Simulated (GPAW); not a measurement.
## TiSi: single point with PBE

Crystal: TiSi.

```
CELL_PARAMETERS angstrom
1.81618 -2.11762 0.00000
1.81618 2.11762 0.00000
0.00000 0.00000 3.80393
ATOMIC_POSITIONS crystal
Ti 0.50000 0.50000 0.00000
Si 0.00000 0.00000 0.50000
```

The cell comes from a database or a generator and needn't be the stable form of this composition.

| Property | Result |
| --- | --- |
| Program | GPAW 26.7.0 |
| Task | single point |
| Functional | PBE |
| Potentials or basis | GPAW PAW data sets (gpaw-data 1.2.1) |
| Cutoff | 600 eV |
| Basis | pw |
| k mesh | 10 × 10 × 7 |
| Occupations | fermi-dirac, width 0.05 eV |
| Spin | no spin polarisation |
| Maxiter | 150 |

```yaml
Pressure: 0.1 GPa
Band_gap_on_the_k_mesh: none (metal or under the smearing width)
```

Stress tensor (GPa, compression positive):
```
-0.20  0.00  0.00
 0.00 -0.04  0.00
 0.00  0.00  0.63
```

Levels at points of the mesh, in eV from the Fermi level:
```tsv
k point	band 6	band 7	band 8	band 9	band 10	band 11
(0.00, 0.00, 0.00)	-2.36	-1.65	-1.10	1.69	2.37	2.94
(0.50, 0.00, 0.00)	-6.29	-2.82	-0.80	1.70	2.37	4.26
(0.50, 0.50, 0.00)	-3.72	-1.49	-1.22	-0.81	-0.27	2.89
```

Wall time 34 s on 1 thread of Arm Neoverse V1 (shared host), peak memory 0.18 GiB.
